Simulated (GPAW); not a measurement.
# CdSe (Cadmoselite) (P6_3mc) in GPAW: a series of runs, part 2 of 2

GPAW 26.7.0.

### 6 Equation of state, vdW-DF-cx

File run.py:

```python
from ase.eos import EquationOfState
from ase.io import Trajectory, read
from ase.units import GPa
from gpaw import GPAW, PW

atoms = read('CdSe.cif')

traj = Trajectory('eos.traj', 'w')
volumes, energies = [], []
for x in [0.94, 0.96, 0.98, 1.0, 1.02, 1.04, 1.06]:
    a = atoms.copy()
    a.set_cell(atoms.cell * x**(1 / 3), scale_atoms=True)
    calc = GPAW(mode=PW(600),
                xc={'name': 'vdW-DF-cx', 'backend': 'libvdwxc'},
                kpts={'size': (5, 5, 3), 'gamma': True},
                occupations={'name': 'fermi-dirac', 'width': 0.05},
                nbands=31,
                convergence={'density': 1e-05, 'energy': 1e-05},
                maxiter=150,
                txt=f'eos-{x:.2f}.txt')
    a.calc = calc
    energies.append(a.get_potential_energy(force_consistent=True))
    volumes.append(a.get_volume())
    calc.write(f'eos-{x:.2f}.gpw')
    traj.write(a)
    print(f'{x:.2f} {volumes[-1]:10.4f} A^3 {energies[-1]:14.6f} eV', flush=True)

v0, e0, B = EquationOfState(volumes, energies, eos='birchmurnaghan').fit()
print(f'V0 = {v0:.4f} A^3, E0 = {e0:.6f} eV, B0 = {B / GPa:.2f} GPa')
```

File CdSe.cif:

```cif
data_CdSe
_cell_length_a 4.30000000
_cell_length_b 4.30000000
_cell_length_c 7.02000000
_cell_angle_alpha 90.00000000
_cell_angle_beta 90.00000000
_cell_angle_gamma 120.00000000
_space_group_name_H-M_alt 'P1'
_space_group_name_Hall 'P 1'
_space_group_IT_number 1
loop_
_space_group_symop_operation_xyz
'x,y,z'
loop_
_atom_site_label
_atom_site_type_symbol
_atom_site_symmetry_multiplicity
_atom_site_Wyckoff_symbol
_atom_site_fract_x
_atom_site_fract_y
_atom_site_fract_z
_atom_site_occupancy
Cd1 Cd 1 a 0.6666666667 0.3333333333 0.5000000000 1
Cd2 Cd 1 a 0.3333333333 0.6666666667 0.0000000000 1
Se1 Se 1 a 0.6666666667 0.3333333333 0.8850000000 1
Se2 Se 1 a 0.3333333333 0.6666666667 0.3850000000 1
```

Potentials or basis: GPAW PAW data sets (gpaw-data 1.2.1), pw.

The run is started by

```sh
OMP_NUM_THREADS=1 python run.py
```

Standard output:

```text
__  _  _
 | _ |_)|_||  |
 |__||  | ||/\| - 26.7.0

Input parameters:
  mode=PW(ecut=600.0),
  convergence={'density': 1e-05, 'energy': 1e-05},
  kpts=MonkhorstPack(size=(5, 5, 3), gamma=True),
  maxiter=150,
  nbands=31,
  occupations=Occupations(name='fermi-dirac', width=0.05),
  xc=XC(name='vdW-DF-cx', backend='libvdwxc')

Diagonalizing LCAO Hamiltonian
Converting LCAO to pw mode

            Se

            Cd
        Se

        Cd

Atoms  # Å, Bohr magnetons
|   | symbol |         x |        y |        z |    initial magnetic moments |
|---|--------|-----------|----------|----------|-----------------------------|
| 0 |     Cd |  2.106110 | 1.215963 | 3.438347 | ( 0.0000,  0.0000,  0.0000) |
| 1 |     Cd | -0.000000 | 2.431927 | 0.000000 | ( 0.0000,  0.0000,  0.0000) |
| 2 |     Se |  2.106110 | 1.215963 | 6.085875 | ( 0.0000,  0.0000,  0.0000) |
| 3 |     Se | -0.000000 | 2.431927 | 2.647527 | ( 0.0000,  0.0000,  0.0000) |

Unit cell  # Å
| periodic |         x |        y |        z |  lengths |     angles |
|----------|-----------|----------|----------|----------|------------|
|      yes |  4.212220 | 0.000000 | 0.000000 | 4.212220 |  90.000000 |
|      yes | -2.106110 | 3.647890 | 0.000000 | 4.212220 |  90.000000 |
|      yes |  0.000000 | 0.000000 | 6.876694 | 6.876694 | 120.000000 |

Number of symmetries: 6
Symmetry operations  # r_c * U_cc + t_c -> r_c
|   | kind |            matrix            |
|---|------|------------------------------|
| 0 |  σ   |  1, 1, 0,  0,-1, 0,  0, 0, 1 |
| 1 |  E   |  1, 0, 0,  0, 1, 0,  0, 0, 1 |
| 2 |  C3  |  0, 1, 0, -1,-1, 0,  0, 0, 1 |
| 3 |  σ   |  0,-1, 0, -1, 0, 0,  0, 0, 1 |
| 4 |  σ   | -1, 0, 0,  1, 1, 0,  0, 0, 1 |
| 5 |  C3  | -1,-1, 0,  1, 0, 0,  0, 0, 1 |

BZ-sampling:
  Number of BZ points: 75
  Number of IBZ points: 12

  Monkhorst-Pack size: [5, 5, 3]
  Monkhorst-Pack shift: [0, 0, 0]

K-points  # in reciprocal-cell coordinates
|     |                                coordinates |     weight |
|-----|--------------------------------------------|------------|
|   0 | (  0.00000000,   0.00000000,   0.00000000) | 0.01333333 |
|   1 | (  0.00000000,   0.00000000,   0.33333333) | 0.02666667 |
|   2 | (  0.20000000,   0.00000000,  -0.33333333) | 0.08000000 |
|   3 | (  0.20000000,   0.00000000,   0.00000000) | 0.08000000 |
|   4 | (  0.20000000,   0.00000000,   0.33333333) | 0.08000000 |
|   5 | (  0.40000000,  -0.20000000,   0.00000000) | 0.08000000 |
|   6 | (  0.40000000,  -0.20000000,   0.33333333) | 0.16000000 |
|   7 | (  0.40000000,   0.00000000,  -0.33333333) | 0.08000000 |
|   8 | (  0.40000000,   0.00000000,   0.00000000) | 0.08000000 |
|   9 | (  0.40000000,   0.00000000,   0.33333333) | 0.08000000 |
| ... |                                            |            |
|  11 | (  0.40000000,   0.40000000,   0.33333333) | 0.16000000 |

Plane wave coefficients: 3574
Cutoff: 600.0 eV

Spin-components: 1 (collinear spins)
Bands:           31
Projectors:      22
Spin-degeneracy: 2
Datatype:        complex128

Parallelization:
  kpt:    1
  domain: 1
  band:   1

Density:
  Valence electrons: 36.0
  Components: 1
  Grid points: [24 24 40]
  Charge: 0.0  # |e|

Potential:
  Grid points: [24 24 40]

species:
  Cd:
    name:    Cadmium
    Z:       48.0
    valence: 12
    core:    36
    charge:  0.0  # [|e|]
    compensation charges:
      type: gauss
      rc: 0.38  # [Å]
      lmax: 2
    cutoffs:
      filter: 2.12  # [Å]
      core: 2.62  # [Å]
    projectors
    | kind |    occ | energy [eV] | rcut [Å] |
    |------|--------|-------------|----------|
    |   5s |  2.000 |      -5.655 |    1.191 |
    |   5p |  0.000 |      -1.186 |    1.228 |
    |   4d | 10.000 |     -11.739 |    1.164 |
    |    s |        |      21.556 |    1.191 |
    |    p |        |      26.026 |    1.228 |
    |    d |        |      15.473 |    1.164 |

    Using partial waves for Cd as LCAO basis

  Se:
    name:    Selenium
    Z:       34.0
    valence: 6
    core:    28
    charge:  0.0  # [|e|]
    compensation charges:
      type: gauss
      rc: 0.27  # [Å]
      lmax: 2
    cutoffs:
      filter: 1.77  # [Å]
      core: 2.67  # [Å]
    projectors
    | kind |    occ | energy [eV] | rcut [Å] |
    |------|--------|-------------|----------|
    |   4s |  2.000 |     -17.277 |    0.847 |
    |   4p |  4.000 |      -6.512 |    1.005 |
    |    s |        |       9.935 |    0.847 |
    |    p |        |      20.699 |    1.005 |
    |    d |        |       0.000 |    0.847 |

    Using partial waves for Se as LCAO basis

Reference energy: -436553.300934  # eV

eigensolver:
  PPCG
  Converge bands: occupied
  niter=2

density mixing:
  MSR1-Mixer
  Pratt-step length: 0.05
  Maximum mixing coefficient: 0.75
  Old densities: 10
  SVD Regularization: 0.005
  Good broyden scale: 1.0
  Trust region scale: 1.0
  Backstep threshold: 4.0
  History deletion threshold: 6.0
  Fourier metric: weight=20.0, sigma=0.015

occupation numbers:
  Fermi-Dirac:
    width: 0.0500  # eV

poisson solver:
  ecut: 4800.0  # eV

xc functional:
  name: vdW-DF-cx with libvdwxc
  Mode: serial
  Semilocal: GGA_X_LV_RPW86+LDA_C_PW with 2 nearest neighbor stencil
  Local blocksize: 48 x 48 x 80
  PAW datasets: PBE

convergence criteria:
- Maximum integral of absolute [dens]ity change: 1e-05 electrons / valence electron
- Maximum [total energy] change in last 3 cyles: 1e-05 eV / valence electron
- Maximum integral of absolute [eigenst]ate change: 4e-08 eV^2 / valence electron
maximum number of iterations: 150

SCF iterations
|iter     | |      energy | eigst |  dens |
|---------|-|-------------|-------|-------|
|iter:   1| |  139.125082 | -0.51 |       |
|iter:   2| |  139.263138 | -2.37 | -1.19 |
|iter:   3| |  139.783523 | -1.51 | -1.23 |
|iter:   4| |  139.786634 | -3.31 | -1.82 |
|iter:   5| |  139.787320 | -3.77 | -2.27 |
|iter:   6| |  139.787261 | -5.17 | -2.92 |
|iter:   7| |  139.787254c| -6.57 | -3.57 |
|iter:   8| |  139.787254c| -7.39 | -4.38 |
|iter:   9| |  139.787254c| -7.69c| -4.69 |
|iter:  10| |  139.787254c| -8.06c| -5.16c|

Converged in 10 steps
Energy contributions relative to reference atoms: (reference = -436553.300934)

Energy contributions:
  Kinetic:          53.784873
  Coulomb:         -47.488331
  Zero:             -0.077157
  External:          0.000000
  Xc:              133.567879
  Entropy:          -0.000019
  Spinorbit:         0.000000
  ----------------------------
  Free energy:     139.787245
  Extrapolated:    139.787254

dipole moment: (0.000001, 0.000012, -17.706431)  # |e|*Ang

Fermi level: 4.633
Eigenvalues  # (at kpt = [0.000, 0.000, 0.000])
| band index |      eig [eV] | occ [0-2] |
|------------|---------------|-----------|
|          0 |        -8.737 |     2.000 |
|        ... |               |           |
|         10 |        -3.439 |     2.000 |
|         11 |        -3.111 |     2.000 |
|         12 |        -0.420 |     2.000 |
|         13 |         3.421 |     2.000 |
|         14 |         3.421 |     2.000 |
|         15 |         4.194 |     2.000 |
[... 8 lines left out ...]
|         24 |        11.231 |     0.000 |
|         25 |        12.056 |     0.000 |
|        ... |               |           |
|         30 |        15.186 |     0.000 |

Gap: 0.756 eV
Transition (v -> c):
  (s=0, k=0, n=17, [0.00, 0.00, 0.00]) -> (s=0, k=0, n=18, [0.00, 0.00, 0.00])
No difference between direct/indirect transitions
# Writing to eos-0.94.gpw (mode='')
```

What came out:

```yaml
Equilibrium_volume: 28.78 Å³/atom
Bulk_modulus_at_fixed_shape_and_positions: 49 GPa
Pressure_derivative_of_the_bulk_modulus: 5.0
```

Energy against volume, from the lowest point:
| volume (Å³/atom) | energy (meV/atom) |
| --- | --- |
| 26.416 | 35.23 |
| 26.978 | 19.62 |
| 27.540 | 8.83 |
| 28.102 | 2.46 |
| 28.665 | 0.00 |
| 29.227 | 0.93 |
| 29.789 | 4.95 |

Caveat: the cell was scaled at fixed shape and fractional positions, which overstates the stiffness of a crystal with free parameters, most of all of layers and chains; the PAW data sets were made with another functional, which shifts forces and pressure a little.

### 7 The runs side by side

| task | level | potentials or basis | spin | k mesh | cutoff (eV) | smearing | response ecut | response k mesh | response bands | kernels | coarser k mesh | gap on the mesh (eV) |
| --- | --- | --- | --- | --- | --- | --- | --- | --- | --- | --- | --- | --- |
| dielectric tensor | PBE | GPAW PAW data sets (gpaw-data 1.2.1), pw | off | 6 × 6 × 3 | 450 | fermi-dirac 0.001 eV | 80 eV | 14 × 14 × 8 | 58 | ["RPA", "LR0.3", "ALDA_X"] | 10 × 10 × 6 | 0.70 |
| equation of state | BEEF-vdW | GPAW PAW data sets (gpaw-data 1.2.1), pw | off | 5 × 5 × 3 | 600 | fermi-dirac 0.05 eV | - | - | - | - | - | - |
| equation of state | PBE | SG15 ONCV 1.2, pw | off | 5 × 5 × 3 | 1100 | fermi-dirac 0.05 eV | - | - | - | - | - | - |
| band structure | SCAN | GPAW PAW data sets (gpaw-data 1.2.1), pw | SOC, no magnetisation | 5 × 5 × 3 | 600 | fermi-dirac 0.05 eV | - | - | - | - | - | 0.95 |
| equation of state | vdW-DF-cx | GPAW PAW data sets (gpaw-data 1.2.1), pw | off | 5 × 5 × 3 | 600 | fermi-dirac 0.05 eV | - | - | - | - | - | - |

Alike in all rows: cell as given.

Caveats: the cell was scaled at fixed shape and fractional positions, which overstates the stiffness of a crystal with free parameters, most of all of layers and chains (some runs); the PAW data sets were made with another functional, which shifts forces and pressure a little (some runs); the minimum lies near or beyond the end of the volumes run (some runs); the dielectric constant isn't converged in the k mesh (some runs); the gap is small at this level, which inflates the dielectric constant (some runs); the long-wavelength limit can be off by several per cent where d states take part (some runs); spin-orbit coupling was added after a scalar SCF, so levels and gaps hold it while energy, forces, pressure and moments don't (some runs).

Total energies depend on the potentials used, so only differences within one code and one set of settings carry meaning.

### 8 Against experiment

Step 2. The gap isn't set beside the deposited one, since this odd mesh misses points on the zone boundary.

Step 5. Against the measured gap of CdSe, 1.841 eV (2 K; a printed reference work, data compilation), the calculated 0.95 eV is off by -0.89 eV. The value is that of SCAN, without temperature or zero-point motion.
